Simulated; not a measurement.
# Ag2O (P-3m1): equation of state

The task here is to estimate one member of a computed series from the others.

The COD entry's cell or inner coordinates are ideal or old and differ from later refinements, so a difference from it is no clean test against experiment.

Program: an electronic-structure code. Level of theory: DFT PBEsol, scalar-relativistic, plane waves, PAW. These are calculated values, not measurements.

2 further runs of the same task are left out: 1 that didn't finish, 1 set aside as unsound or not needed.

## Starting point

Symmetry: P-3m1, No. 164, trigonal system. The conventional cell has a = 3.084 Å, b = 3.084 Å, c = 4.982 Å, α = 90.00°, β = 90.00°, γ = 120.00°. Ag (site symmetry 3m) is surrounded by 3 O at 2.30 Å. O (site symmetry -3m) is surrounded by 6 Ag at 2.30 Å.

Structure file:

```cif
data_structure
_symmetry_space_group_name_H-M 'P 1'
_symmetry_Int_Tables_number 1
_cell_length_a 3.0844
_cell_length_b 3.0844
_cell_length_c 4.9818
_cell_angle_alpha 90.000
_cell_angle_beta 90.000
_cell_angle_gamma 120.000
_cell_volume 41.04
loop_
_atom_site_label
_atom_site_type_symbol
_atom_site_fract_x
_atom_site_fract_y
_atom_site_fract_z
_atom_site_occupancy
Ag1 Ag 0.33333 0.66667 0.29078 1
Ag2 Ag 0.66667 0.33333 0.70922 1
O1 O 0.00000 0.00000 0.00000 1
```

This cell comes from an earlier session at PBEsol: 13.681 Å³/atom at 0.02 GPa, on a 12×12×6 mesh.

Volume factors to run: 0.980, 1.020, 0.960, 1.040.

Set-up of the first run:

Contents of input.yaml:

```yaml
crystal:
  lattice:
    - [3.0636904132, 0.0, 0.0]
    - [-1.5318452066, 2.6532337272, 0.0]
    - [0.0, 0.0, 4.9483391057]
  atoms:
    - { symbol: Ag, position: [0.3333333333, 0.6666666667, 0.2907831973] }
    - { symbol: Ag, position: [0.6666666667, 0.3333333333, 0.7092168027] }
    - { symbol: O, position: [0.0, 0.0, 0.0] }
basis:
  ecutwfc: 420
  ecutrho_ratio: 4
kpoints:
  mp_grid: { grid: [12, 12, 6] }
hamiltonian:
  xc: pbesol
scf:
  occupations: { method: gaussian, width: 0.05 }
output:
  forces: true
  stress: true
  eigenvalues: true
relax:
  f_tol: 0.01
  max_steps: 40
  cell: { stress_tol: 0.1, fix: [volume] }
```

Command:

```console
dft run input.yaml --threads 4 --pin off --max-ram 4096MiB --backend cpu --events-out ev --progress --plain --runs-dir out
```

Steps of the session up to this table: At 0.980 of the relaxed volume; Scaling the volume by 1.020; Volume × 0.960; Scaling the volume by 1.040.

One of the session's tables, all rows but one given; the rest of the session is left out.

It belongs to the step «The fit». 

| volume (Å³/atom) | energy (meV/atom) | pressure (GPa) |
| --- | --- | --- |
| 13.134 | 9.05 | 5.49 |
| 13.408 | ? | ? |
| 13.681 | 0.00 | 0.02 |
| 13.955 | 1.96 | -2.26 |
| 14.229 | 7.50 | -4.21 |

Q: Estimate the row for volume (Å³/atom) = 13.408 from the others.

Worked estimate for «energy (meV/atom)». A straight line through the neighbours (13.134, 9.05) and (13.681, 0.00) gives 9.05 + (0.00 − 9.05) × (13.408 − 13.134) / (13.681 − 13.134) = 4.52; a parabola fitted to 3 rows on both sides gives 2.36.

**Answer.** energy (meV/atom): 2.19; pressure (GPa): 2.58. In «energy (meV/atom)» the line misses by +2.33 and the parabola by +0.17.

Wall time of the runs with 3 atoms in the input, where recorded: PBEsol fixed-volume relaxation (4 runs), 11 to 12 s each; PBEsol single point, 13 s. They ran on 4 threads of Arm Neoverse N1. Each time covers all that its run computed. The hosts were shared, so the times are rough. The program was a development build.
